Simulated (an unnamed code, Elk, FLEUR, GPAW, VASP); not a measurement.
# Fitting the PBEsol energy curve of KI

```xyz
2
Lattice="0.0000 3.5328 3.5328 3.5328 0.0000 3.5328 3.5328 3.5328 0.0000" Properties=species:S:1:pos:R:3 pbc="T T T"
I     3.5328    3.5328    3.5328
K     0.0000    0.0000    0.0000
```

The cell was scaled at fixed shape and fractions and run with VASP, PBE PAW files I, K_sv, 520 eV; PBEsol, k mesh 7 × 7 × 7 on the cell of 2 atoms, fermi-dirac occupations of 0.05 eV, no spin polarisation, no spin-orbit coupling. The potentials were made for PBE. Energies are those that the program minimises, any entropy of the smearing included.

| V (Å³/atom) | energy over the lowest row (meV/atom) |
| --- | --- |
| 41.4453 | 2.852 |
| 42.3272 | 0.657 |
| 43.2090 | 0.000 |
| 44.0908 | ? |
| 44.9726 | 2.608 |
| 45.8544 | 5.581 |
| 46.7362 | 9.494 |

Question: Fit the third-order Birch-Murnaghan form, give V0, B0 and B′, and predict the energy left open.

Answer: With y = (V0/V)^(2/3), E = E0 + (9 V0 B0/16) [(y - 1)³ B′ + (y - 1)² (6 - 4y)]. Least squares through the rows shown give V0 = 43.1765 Å³/atom, E0 = -0.001 meV, B0 = 12.14 GPa (1 eV/Å³ = 160.218 GPa) and B′ = 4.98, with a largest miss of 0.001 meV. At V = 44.0908 the form with these constants gives 0.703 meV; the run gave 0.704 meV an atom. Other set-ups at this level, from all their volumes (Å³/atom, GPa): Elk, all-electron APW+lo, large basis: V0 43.009, B0 12.2; FLEUR, all-electron, FLAPW: V0 43.009, B0 12.21; GPAW, PAW data sets generated for this functional: V0 42.971, B0 12.16; the unnamed code, all-electron LAPW, scalar-relativistic: V0 43.005, B0 12.16.

Wall time of the runs with 2 atoms in the input, where recorded: PBEsol equation of state in the unnamed code, 36 s on one thread. The times give a sense of scale. The hosts were shared, so the times are rough. The unnamed code was a development build.
